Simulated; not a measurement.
InPd: competing structures

These are results of DFT PBE, scalar-relativistic, plane waves, PAW, not measurements. All cells share a 420 eV cutoff and Γ-centred k meshes spaced at most 0.3 Å⁻¹ (0.19 for metals, 2π included).

Temperature and zero-point effects are left out. The comparison covers the computed candidates alone. For metals, differences of a few meV/atom aren't resolved. No run is spin-polarised.

| # | started from | space group | atoms | V (Å³/atom) | ΔE (meV/atom) | gap on mesh (eV) |
| --- | --- | --- | --- | --- | --- | --- |
| 1 | database cell | Pm-3m (No. 221) | 2 | 18.1 | 0 | 0.00 |
| 2 | tenorite type, changed | R-3m (No. 166) | 2 | 18.8 | 117 | 0.00 |

The lowest structure: Space group Pm-3m (No. 221), cubic, a = 3.305 Å. In has 8 Pd at 2.86 Å and 6 In at 3.31 Å; around Pd lie 8 In at 2.86 Å and 6 Pd at 3.31 Å. Its energy against the elements is -0.49 eV/atom. The zero of energy is the lowest elemental structures computed at the same level; no fitted shifts are applied.

```cif
data_structure
_symmetry_space_group_name_H-M 'Pm-3m'
_symmetry_Int_Tables_number 221
_cell_length_a 3.3053
_cell_length_b 3.3053
_cell_length_c 3.3053
_cell_angle_alpha 90.000
_cell_angle_beta 90.000
_cell_angle_gamma 90.000
_cell_volume 36.11
loop_
_atom_site_label
_atom_site_type_symbol
_atom_site_symmetry_multiplicity
_atom_site_Wyckoff_symbol
_atom_site_fract_x
_atom_site_fract_y
_atom_site_fract_z
_atom_site_occupancy
In1 In 1 b 0.50000 0.50000 0.50000 1
Pd1 Pd 1 a 0.00000 0.00000 0.00000 1
```

The second: Space group R-3m (No. 166), trigonal, a = 3.180 Å, c = 12.856 Å. Around In lie 6 Pd at 2.82 Å and 6 In at 3.18 Å; around Pd lie 6 In at 2.82 Å and 6 Pd at 3.18 Å.

Time and hardware: 9 of the runs behind this needed 4.3 s to 5.4 min of wall time each (median 31 s), on 1 to 2 threads of various AMD EPYC, Arm Neoverse and Intel Xeon processors (where recorded). Launch command of the longest: `dft run input.yaml --threads 1 --pin off --max-ram 2560MiB --backend cpu --events-out ev --progress --plain --runs-dir out`. Some hosts were shared with other jobs. The program was a development build.
